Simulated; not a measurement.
# Zn (P6_3/mmc): a series of runs

The runs below take Zn through single point, equation of state, with PBEsol.

Everything below comes from runs of the program. Logs are shortened: lines on timing, memory, paths and dates and some standing lists are left out, and cuts for length are marked.

### Step 1. Starting point

The structure is hexagonal, space group P6_3/mmc (No. 194). The conventional cell has a = 2.670 Å, b = 2.670 Å, c = 4.966 Å, α = 90.00°, β = 90.00°, γ = 120.00°. Around Zn (site symmetry -6m2) lie 12 Zn at 2.67 to 2.92 Å.

### Step 2. Single point, PBEsol, 14.41 Å³/atom (volume scaled by 0.94)

The input, input.yaml:

```yaml
crystal:
  lattice:
    - [2.6154949103, 0.0, 0.0]
    - [-1.3077474551, 2.2650850358, 0.0]
    - [0.0, 0.0, 4.8646246159]
  atoms:
    - { symbol: Zn, position: [0.6666666667, 0.3333333333, 0.75] }
    - { symbol: Zn, position: [0.3333333333, 0.6666666667, 0.25] }
kpoints:
  mp_grid: { grid: [11, 11, 6] }
scf:
  occupations: { method: fermi_dirac, width: 0.05 }
hamiltonian:
  xc: pbesol
  pseudopotentials: { kind: all_electron, lapw: { basis_error: 0.001 } }
output:
  forces: true
  stress: true
  eigenvalues: true
```

Potentials or basis: all-electron LAPW, scalar-relativistic.

Started as:

```sh
> dft run input.yaml --threads 1 --pin off --max-ram 3072MiB --backend cpu --events-out ev --progress --plain --runs-dir out
```

Standard output:

```text
Warning: RAYON_NUM_THREADS=1 ignored (pool sized by the plan → 1); use --threads N
LAPW: plane waves up to 8.533 Å⁻¹, error target 1.0e-3 eV per atom; small_component_spin mean_spin; Zn in spheres of 1.308 Å, 20 of its electrons in bands, Dirac shells [] (how accurate: hamiltonian.pseudopotentials.lapw.basis_error, Limitations)
Engine: dft, x86_64-unknown-linux-gnu
Pseudopotentials: kind: all_electron
Pseudopotential: Zn, LAPW, valence charge 20, lapw/all_electron/scalar/gaussian/Zn, Koelling and Harmon's equation, gaussian nucleus
Functional definition: PBEsol
  exchange = pbesol_x
  correlation = pbesol_c
Crystal: 2 atoms, lattice volume = 28.820 Å³
Basis set: ecut = 277.40937600176085 eV, 325 PW (Γ), exchange–correlation at level 2
Bands: 24, of which v1, the nominal top of the filled ones, is band 20 counted from 1 (19 counted from 0)
Symmetry: 24 space group operations
Space group: P63/mmc (ITA 194), of the structure as read, at distance tolerance 3.1e-5 Å
k-points: 64 of 726
Non-local potential: Zn, projectors of the file, none
Initial density: superposition of atomic densities (chi_scale 0.1, normalization cell)
Initial wavefunctions: plane waves of lowest kinetic energy (no species holds an atomic orbital)
Functional: x = pbesol(κ = 0.804, μ = 0.12345679012345678), c = pbesol(β = 0.046)
iter 1 solved again at ethr=1.94e-4 eV; its pass at ethr=1.00e-1 eV (dr2=7.75e-2 eV) is discarded
SCF iter   1: F=—  HF=-97670.106008 eV  |F-HF|=—  |Δ(HF+E_count)|=         —  Δρ=2.16e-2  dr2=7.77e-2  ethr=1.94e-4  ⟨swp⟩=3.0  Hψ=10180  notcnv=0
preconditioner: auto → Kerker (q_TF=auto, 2.882 Å⁻¹)  [metal: Δε(μ)=0.071 eV  Ē_g=12.690 eV  σ=0.050 eV  W_gap=0.33  n_scr=10 (ndim 8)  ℏωp=33.9 eV  f_vac=0.000  D(μ)=0.53/eV (n_scr^D=2)]
SCF iter   2: F=—  HF=-97669.971882 eV  |F-HF|=—  |Δ(HF+E_count)|=   1.34e-1  Δρ=8.12e-3  dr2=1.59e-2  ethr=1.94e-4  ⟨swp⟩=3.0  Hψ=5165  notcnv=0
SCF iter   3: F=—  HF=-97669.820511 eV  |F-HF|=—  |Δ(HF+E_count)|=   1.51e-1  Δρ=9.52e-3  dr2=1.90e-2  ethr=3.98e-5  ⟨swp⟩=3.0  Hψ=4931  notcnv=0
SCF iter   4: F=—  HF=-97669.811670 eV  |F-HF|=—  |Δ(HF+E_count)|=   8.84e-3  Δρ=3.80e-3  dr2=3.75e-3  ethr=3.98e-5  ⟨swp⟩=2.0  Hψ=4415  notcnv=0
iter 5 solved again at ethr=2.51e-7 eV; its pass at ethr=9.37e-6 eV (dr2=1.00e-4 eV) is discarded
SCF iter   5: F=—  HF=-97669.811925 eV  |F-HF|=—  |Δ(HF+E_count)|=   2.55e-4  Δρ=6.40e-4  dr2=1.00e-4  ethr=2.51e-7  ⟨swp⟩=2.0  Hψ=7558  notcnv=0
SCF iter   6: F=—  HF=-97669.811870 eV  |F-HF|=—  |Δ(HF+E_count)|=   5.51e-5  Δρ=1.21e-4  dr2=3.85e-6  ethr=2.50e-7  ⟨swp⟩=2.0  Hψ=4413  notcnv=0
SCF iter   7: F=—  HF=-97669.811868 eV  |F-HF|=—  |Δ(HF+E_count)|=   2.04e-6  Δρ=2.53e-5  dr2=2.30e-7  ethr=9.63e-9  ⟨swp⟩=2.0  Hψ=4411  notcnv=0
SCF iter   8: F=-97669.811868 eV  HF=-97669.811868 eV  |F-HF|=1.88e-8  |Δ(HF+E_count)|=   4.47e-8  Δρ=5.20e-6  dr2=8.04e-9  ethr=5.76e-10  ⟨swp⟩=2.0  Hψ=4411  notcnv=0
SCF 1 converged in 8 iterations: F = -97669.811868 eV  dr2 = 8.04e-9
SCF converged after 8 iterations
Free energy (F): -97669.811868 eV
Harris-Foulkes:  -97669.811868 eV  (|F-HF|=1.88e-8)
Internal energy: -97669.807209 eV  (E = F + TS)
E sigma→0 (E₀):  -97669.809539 eV
Entropy (-TS):   -0.004659 eV (-2.329 meV/atom)
Fermi energy:    14.542963 eV
--- Per-component energies (eV) ---
  E_band       = -1055.140215
  E_kinetic    = 99456.200035
  E_xc         = -3822.925192
  E_electrostatic = -193303.082052  (all electrons and nuclei)
  E_smearing   = -0.004659  (= −TS)
  E_closure    = 0.000000  (closes the sum)
  E_atoms      = -97666.664271  (free atoms, spherical and without spin; not in F)
  Σ components = -97669.811868   (vs F -97669.811868, Δ=0.00e0)
  Basis errors (estimates in eV, not in F): energy 2.6e-4 per atom: plane waves 2.4e-4 (1.3e-4 summed), levels above the bands 5.1e-62, relativity 6.6e-9, radial functions 1.6e-5, core shells 1.2e-11; eigenvalues (radial functions only) 1.6e-5; not estimated: angular momenta, meshes, grids; target (lapw.basis_error) 1.0e-3; muffin-tin radii Zn 1.308 Å
--- Forces (eV/Å), atoms counted from 1 ---
  atom   1  Zn     0.00000000     0.00000000    -0.00000000
  atom   2  Zn    -0.00000000    -0.00000000     0.00000000
  max |Σ_I F_I| component: 6.94e-18 eV/Å
--- Stress (GPa, compression-positive) ---
       -0.375449       0.000000       0.000000
        0.000000      -0.375449       0.000000
        0.000000       0.000000      -2.492694
  P = ⅓ Tr σ = -1.0812 GPa (-10.812 kbar)
--- Band table (eV; the first three rows and the last of 64) ---
  k-point 0: bands = ["-111.6123", "-111.6111", "-65.9400", "-65.9243", "-65.9057", "-65.9057", "-65.9040", "-65.9040", "3.8393", "5.8703", "6.6736", "6.9364", "6.9364", "6.9924", "6.9924", "7.3593", "7.3593", "7.5894", "7.5894", "10.7551", "11.6924", "28.6337", "32.2684", "32.7676"]
  k-point 1: bands = ["-111.6122", "-111.6112", "-65.9390", "-65.9253", "-65.9056", "-65.9056", "-65.9041", "-65.9041", "4.0133", "5.8420", "6.6762", "6.9343", "6.9343", "6.9842", "6.9842", "7.3807", "7.3807", "7.5786", "7.5786", "9.1768", "13.6596", "26.1654", "32.9431", "32.9431"]
  k-point 2: bands = ["-111.6120", "-111.6114", "-65.9361", "-65.9282", "-65.9053", "-65.9053", "-65.9044", "-65.9044", "4.5096", "5.6860", "6.7129", "6.9343", "6.9343", "6.9645", "6.9645", "7.4332", "7.4332", "7.5461", "7.5461", "7.7017", "16.3648", "22.7026", "33.4423", "33.4423"]
  k-point 63: bands = ["-111.6077", "-111.6077", "-65.9351", "-65.9351", "-65.9288", "-65.9288", "-65.9245", "-65.9245", "6.5782", "6.5782", "6.7311", "6.7311", "6.9660", "6.9660", "7.2198", "7.2198", "7.5849", "7.5849", "14.9429", "14.9429", "16.1256", "16.1256", "18.3708", "18.3708"]
```

It took 24 s on 1 thread of Intel Xeon at 2.50GHz (Skylake/Cascade Lake), shared host; peak memory 0.35 GiB.

Results:

| Item | Value |
| --- | --- |
| Free energy | -97669.8119 eV |
| Pressure | -1.1 GPa |
| Band gap on the k mesh | none (metal or under the smearing width) |

### Step 3. Single point, PBEsol, 14.72 Å³/atom (volume scaled by 0.96)

Changes to input.yaml since step 2:

```diff
@@ -2,5 +2,5 @@
   lattice:
-    - [2.6154949103, 0.0, 0.0]
-    - [-1.3077474551, 2.2650850358, 0.0]
-    - [0.0, 0.0, 4.8646246159]
+    - [2.6339144954, 0.0, 0.0]
+    - [-1.3169572477, 2.2810368644, 0.0]
+    - [0.0, 0.0, 4.8988836645]
   atoms:
```

Potentials or basis: all-electron LAPW, scalar-relativistic.

Started as:

```sh
> dft run input.yaml --threads 1 --pin off --max-ram 3072MiB --backend cpu --events-out ev --progress --plain --runs-dir out
```

Run time: 19 s. Hardware: 1 thread of Intel Xeon at 2.50GHz (Skylake/Cascade Lake), shared host; peak memory 0.35 GiB.

The run converged. Its results:

| Quantity | Value |
| --- | --- |
| Free energy | -97669.8044 eV |
| Pressure | -2.8 GPa |
| Band gap on the k mesh | none (metal or under the smearing width) |

### Step 4. Single point, PBEsol, 15.02 Å³/atom (volume scaled by 0.98)

Changes to input.yaml since step 3:

```diff
@@ -2,5 +2,5 @@
   lattice:
-    - [2.6339144954, 0.0, 0.0]
-    - [-1.3169572477, 2.2810368644, 0.0]
-    - [0.0, 0.0, 4.8988836645]
+    - [2.652079997, 0.0, 0.0]
+    - [-1.3260399985, 2.2967686502, 0.0]
+    - [0.0, 0.0, 4.9326701367]
   atoms:
```

Started as:

```sh
> dft run input.yaml --threads 1 --pin off --max-ram 3072MiB --backend cpu --events-out ev --progress --plain --runs-dir out
```

It took 23 s on 1 thread of Intel Xeon at 2.50GHz (Skylake/Cascade Lake), shared host; peak memory 0.35 GiB.

It converged, with:

```
Free energy            : -97669.7907 eV
Pressure               : -4.3 GPa
Band gap on the k mesh : none (metal or under the smearing width)
```

### Step 5. Single point, PBEsol, 15.33 Å³/atom

Changes to input.yaml since step 4:

```diff
@@ -2,5 +2,5 @@
   lattice:
-    - [2.652079997, 0.0, 0.0]
-    - [-1.3260399985, 2.2967686502, 0.0]
-    - [0.0, 0.0, 4.9326701367]
+    - [2.67, 0.0, 0.0]
+    - [-1.335, 2.3122878281, 0.0]
+    - [0.0, 0.0, 4.966]
   atoms:
```

Started as:

```sh
> dft run input.yaml --threads 1 --pin off --max-ram 3072MiB --backend cpu --events-out ev --progress --plain --runs-dir out
```

It took 24 s on 1 thread of Intel Xeon at 2.50GHz (Skylake/Cascade Lake), shared host; peak memory 0.35 GiB.

It converged, with:

```yaml
Free_energy: -97669.7716 eV
Pressure: -5.6 GPa
Band_gap_on_the_k_mesh: none (metal or under the smearing width)
```

### Step 6. Single point, PBEsol, 15.64 Å³/atom (volume scaled by 1.02)

Changes to input.yaml since step 5:

```diff
@@ -2,5 +2,5 @@
   lattice:
-    - [2.67, 0.0, 0.0]
-    - [-1.335, 2.3122878281, 0.0]
-    - [0.0, 0.0, 4.966]
+    - [2.6876826345, 0.0, 0.0]
+    - [-1.3438413173, 2.3276014388, 0.0]
+    - [0.0, 0.0, 4.9988883757]
   atoms:
```

Potentials or basis: all-electron LAPW, scalar-relativistic.

Started as:

```sh
> dft run input.yaml --threads 1 --pin off --max-ram 3072MiB --backend cpu --events-out ev --progress --plain --runs-dir out
```

Wall time 26 s (1 thread of Intel Xeon at 2.50GHz (Skylake/Cascade Lake), shared host); peak memory 0.35 GiB.

It converged, with:

```
Free energy            : -97669.7478 eV
Pressure               : -6.8 GPa
Band gap on the k mesh : none (metal or under the smearing width)
```

### Step 7. Single point, PBEsol, 15.94 Å³/atom (volume scaled by 1.04)

Changes to input.yaml since step 6:

```diff
@@ -2,5 +2,5 @@
   lattice:
-    - [2.6876826345, 0.0, 0.0]
-    - [-1.3438413173, 2.3276014388, 0.0]
-    - [0.0, 0.0, 4.9988883757]
+    - [2.7051356082, 0.0, 0.0]
+    - [-1.3525678041, 2.3427161574, 0.0]
+    - [0.0, 0.0, 5.0313495994]
   atoms:
```

Started as:

```sh
> dft run input.yaml --threads 1 --pin off --max-ram 3072MiB --backend cpu --events-out ev --progress --plain --runs-dir out
```

Run time: 26 s. Hardware: 1 thread of Intel Xeon at 2.50GHz (Skylake/Cascade Lake), shared host; peak memory 0.35 GiB.

The run converged. Its results:

```
Free energy            : -97669.7200 eV
Pressure               : -7.8 GPa
Band gap on the k mesh : none (metal or under the smearing width)
```

### Step 8. Single point, PBEsol, 16.25 Å³/atom (volume scaled by 1.06)

Changes to input.yaml since step 7:

```diff
@@ -2,5 +2,5 @@
   lattice:
-    - [2.7051356082, 0.0, 0.0]
-    - [-1.3525678041, 2.3427161574, 0.0]
-    - [0.0, 0.0, 5.0313495994]
+    - [2.7223662359, 0.0, 0.0]
+    - [-1.3611831179, 2.3576383187, 0.0]
+    - [0.0, 0.0, 5.0633972761]
   atoms:
```

Started as:

```sh
> dft run input.yaml --threads 1 --pin off --max-ram 3072MiB --backend cpu --events-out ev --progress --plain --runs-dir out
```

Wall time 22 s (1 thread of Intel Xeon at 2.50GHz (Skylake/Cascade Lake), shared host); peak memory 0.35 GiB.

The run converged. Its results:

| Property | Result |
| --- | --- |
| Free energy | -97669.6885 eV |
| Pressure | -8.6 GPa |
| Band gap on the k mesh | none (metal or under the smearing width) |

### Step 9. Equation of state, PBEsol

Potentials or basis: all-electron LAPW, scalar-relativistic.

This step only gathers the single runs of the series.

Results:

* Equilibrium volume: 14.24 Å³/atom (rough: see the caveat)
* Bulk modulus at fixed shape and positions: 92 GPa (rough)

Energy against volume, from the lowest point:
```tsv
volume (Å³/atom)	energy (meV/atom)
14.410	0.00
14.716	3.76
15.023	10.60
15.330	20.13
15.636	32.01
15.943	45.95
16.249	61.67
```

Caveat: the minimum lies near or beyond the end of the volumes run; the cell was scaled at fixed shape and fractional positions, which overstates the stiffness of a crystal with free parameters, most of all of layers and chains.
